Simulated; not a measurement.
SrTl: strain energy, fitted

SrTl, Pm-3m, a = 4.021 Å. The structure is a COD entry; whether it is the stable form wasn't checked. The program: PBEsol, PAW, 420 eV, Γ-centred 14×14×14 mesh on 2 atoms, Gaussian smearing 0.10 eV; no spin polarisation. Series: equal strain along all axes, cell held, atoms fixed by symmetry; x is the strain in per cent. y is the free energy over the unstrained cell, V0 = 32.517 Å³/atom.

```tsv
x (%)	y (meV/atom)
-3.0	?
-2.0	11.38
-1.0	2.63
0.0	0.00
1.0	2.85
2.0	10.65
3.0	22.89
```

Fit y = c2 x² + c3 x³ to the other rows, turn c2 into a modulus, and predict the missing energy.

Least squares on the rows shown. y = 2.7318 x² − 0.059847 x³. In eV per unit strain² c2 is 27.32; the stiffness is B for this strain (E = 9/2 B V0 ε², shape held): 2 × 27.32 × 160.2 / (9 × 32.517) = 30 GPa. The unstrained cell keeps some stress along the strain, worth a slope of 0.21 meV/atom per %, which the form leaves out. At x = -3.0 the fit asked for gives 26.20 meV/atom. The run gave 26.95 meV/atom, so the fit is 0.75 meV/atom too low, 2.8 % of the span of the series, against an rms of 0.15 meV/atom on the fitted rows. The row lies outside the fitted range. With a term in x⁴ added, a fit to the same known rows predicts 25.31 meV/atom, further off still.

Spin–orbit coupling is left out, which can shift energies with elements as heavy as these.

Time and hardware: 7 of the runs behind this (PBEsol single point; inputs of 2 atoms) needed 6.7 to 7.8 s of wall time each (median 7.2 s), on one thread of Arm Neoverse V1. Launch command: `dft run input.yaml --threads 1 --pin off --max-ram 2560MiB --backend cpu --events-out ev --progress --plain --runs-dir out`. The hosts were shared, so the times are rough. The program was a development build.
